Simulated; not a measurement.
ZnO (P6_3mc), ideal shear of a crystal plane

These are results of an electronic-structure code, DFT PBE, scalar-relativistic, plane waves, PAW, not measurements. The runs took a 420 eV cutoff, a Γ-centred 9×9×3 mesh and Gaussian smearing (0.05 eV). No spin polarisation. Energies are free energies at this smearing, counted from the undisturbed cell; pressure is positive in compression.

The undisturbed cell (relaxed at this level):

```xyz
8
Lattice="-1.6397 -2.8401 0.0000 1.6397 -2.8401 0.0000 0.0000 0.0000 10.5863" Properties=species:S:1:pos:R:3 pbc="T T T"
Zn    0.0000   -3.7868    9.5827
Zn    0.0000   -3.7868    4.2896
Zn    0.0000   -1.8934    1.6430
Zn    0.0000   -1.8934    6.9361
O     0.0000   -3.7868    1.0030
O     0.0000   -3.7868    6.2962
O     0.0000   -1.8934    3.6496
O     0.0000   -1.8934    8.9427
```

The cut lies on the cell's a–b face, a (0 0 1) plane (indices in the standard cell, whose axes needn't be the Cartesian ones shown) of area 9.31 Å², between layers 2.01 Å apart. Vector c is tilted by f times 1·a + 1·b (length 5.680 Å) with the atoms' Cartesian places fixed: one unrelaxed fault a cell. The traction is dγ/du, the slope of γ against the slip u in Å.

```csv
f,γ (mJ/m²),traction (GPa)
0.0000,0,0.0
0.0833,144,6.1
0.1667,548,10.1
0.2500,970,6.5
0.3333,1115,0.0
0.4167,1059,-1.2
0.5000,1085,2.7
0.5833,1289,5.1
0.6667,1443,0.0
0.7500,1211,-9.6
0.8333,643,-12.7
0.9167,158,-6.9
```

Task: Read off the first barrier and the stress needed to climb it, and compare with Frenkel's sinusoid.

Result: The first sampled maximum lies at f = 0.333, a slip of 1.89 Å, with γ ≈ 1115 mJ/m², which stands in for the unstable fault energy γ_us, and the steepest sampled slope before it is 10.1 GPa. A sinusoid γ = γ_us sin²(πu/λ) with its maximum there has λ = 3.79 Å and a largest slope πγ_us/λ = 9.3 GPa (1 mJ/m² per Å = 0.01 GPa). The stand-in is too high: a rotation axis of order three or more passes through this point, so the curvature is the same in every direction of the plane and the point is a peak of the γ-surface, which slip goes round.

Task: Is there a metastable fault on this line?

Result: The samples dip to a local minimum of 1059 mJ/m² at f = 0.417. It lies off the rotation axes, between two maxima that lie on them, so it is most likely the pass between two peaks of the γ-surface: a saddle for slip across the line, a better estimate of γ_us, and no metastable fault.

The cut is rigid; relaxing the faces lowers these energies and usually the stresses.

Cost: 12 runs of about 5.4 core-minutes in all, on Arm Neoverse V2 (shared hosts).